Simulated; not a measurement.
Suppose MoWSe4 takes space group P-43m (No. 215), with Mo on 1a; W on 1b; Se on 4e.

Computed with DFT PBE, scalar-relativistic, plane waves, PAW. Cutoff 420 eV, Γ-centred mesh, Gaussian smearing, no spin polarisation.

The zero of energy is the elements' standard structures at the same level; no fitted shifts are applied.

Question: Give the relaxed lattice parameters and positions.

Answer:

Space group P-43m (No. 215). a = 5.452 Å, b = 5.452 Å, c = 5.452 Å, α = 90.00°, β = 90.00°, γ = 90.00°
```csv
atom,site,symmetry,x,y,z
Mo,1a,-43m,0.0000,0.0000,0.0000
W,1b,-43m,0.5000,0.5000,0.5000
Se,4e,.3m,0.7490,0.7490,0.7490
```

Mo is surrounded by 4 Se at 2.37 Å; W has 4 Se at 2.35 Å; around Se lie 1 W at 2.35 Å and 1 Mo at 2.37 Å. Another local minimum with the same sites may exist.

Question: And its energy and gap?

Answer: The formation energy is +0.21 eV/atom and the gap on the 8×8×8 mesh of the 6-atom cell is 0 eV (a metal). It can't be a ground state, since the elements alone are lower.

The last run used Gaussian smearing of 0.10 eV. These runs have no spin–orbit coupling, which can matter for W. The reference form of Se is held partly by dispersion forces, which this level lacks. A structure relaxed within its symmetry needn't be a true minimum. Another cell of MoWSe4 relaxed alike, in P-6m2 (a Materials Project cell), lies 0.83 eV/atom lower, so this cell isn't the stable form at this level.

Wall-clock times with 6 atoms in the input, where recorded: PBE single point, 30 s; PBE cell relaxation (3 runs), 2 to 5.4 min each. They ran on one thread of Arm Neoverse V2. Launch command: `dft run input.yaml --threads 1 --pin off --max-ram 2560MiB --backend cpu --events-out ev --progress --plain --runs-dir out`. This isn't a like-for-like benchmark. The hosts were shared, so the times are rough. The program was a development build.
